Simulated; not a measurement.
A 7-atom cell of Al2HgTe4 started from a crystallographic database, relaxed with r2SCAN. It is tetragonal, I-4 (No. 82); conventional cell a = 6.231 Å, c = 11.894 Å, 32.99 Å³ an atom. Al has 4 Te at 2.64 Å; Hg has 4 Te at 2.85 Å; Te has 2 Al at 2.64 Å and 1 Hg at 2.85 Å.

```yaml
crystal:
  lattice:
    - [-3.11559, 3.11559, 5.94705]
    - [3.11559, -3.11559, 5.94705]
    - [3.11559, 3.11559, -5.94705]
  atoms:
    - { symbol: Al, position: [0.75000, 0.25000, 0.50000] }
    - { symbol: Al, position: [0.50000, 0.50000, 0.00000] }
    - { symbol: Hg, position: [0.00000, 0.00000, 0.00000] }
    - { symbol: Te, position: [0.39464, 0.41009, 0.53031] }
    - { symbol: Te, position: [0.58991, 0.12022, 0.98455] }
    - { symbol: Te, position: [0.87978, 0.86433, 0.46969] }
    - { symbol: Te, position: [0.13567, 0.60536, 0.01545] }
```

4 runs of the program on this cell differ in the functional (and in the settings that go with it). Levels are in eV from each run's valence top; v1 is the last filled band, c1 the first empty one.

Run A, mean stress -0.4 GPa (compression positive):
```
point     v2     v1    c1    c2
    Γ   0.00   0.00  2.54  3.80
    X  -0.39  -0.32  2.60  3.75
    P  -0.71  -0.53  3.07  4.00
```

Run B, mean stress -0.3 GPa (compression positive):
```
point     v2     v1    c1    c2
    Γ   0.00   0.00  1.92  3.15
    X  -0.38  -0.31  1.98  3.10
    P  -0.70  -0.51  2.43  3.34
```

Run C, mean stress +1.1 GPa (compression positive):
```
point     v2     v1    c1    c2
    Γ   0.00   0.00  1.19  2.52
    X  -0.35  -0.28  1.27  2.36
    P  -0.66  -0.46  1.71  2.59
```

Run D, mean stress 0.0 GPa (compression positive):
```
point     v2     v1    c1    c2
    Γ   0.00   0.00  1.55  2.82
    X  -0.36  -0.28  1.59  2.77
    P  -0.66  -0.46  1.99  2.99
```

Question: Match the runs to PBE, r2SCAN, HSE06, PBE0.

Answer: A is PBE0, B is HSE06, C is PBE, D is r2SCAN. In order of the gap: PBE 1.19, r2SCAN 1.55, HSE06 1.92, PBE0 2.54 eV.

No spin polarisation and no zero-point or thermal motion.

Spin-orbit coupling is left out; in compounds of Pb, Bi, Tl or Hg it can lower a gap by up to about 1 eV, split its edges or invert the bands.

The stress of a hybrid is loosely converged in these runs.

Wall time of the runs with 7 atoms in the input: PBE band structure, 31 s on 2 threads; r2SCAN single point, 32 s on 2 threads; PBE relaxation, 64 s on 2 threads; HSE06 single point, 71 s on one NVIDIA H100 GPU, with 2 threads; PBE0 single point, 76 s on one NVIDIA H100 GPU, with 2 threads; r2SCAN relaxation, 1.8 min on 2 threads. They ran on 2 threads of AMD EPYC 7R13 (Zen 3), plus one NVIDIA H100 GPU for 2 of the runs. Launch command of the longest: `dft run input.yaml --threads 2 --pin off --max-ram 20275MiB --backend cpu --events-out ev --progress --plain --runs-dir out`. This isn't a like-for-like benchmark. The hosts were shared, so the times are rough. The program was a development build.
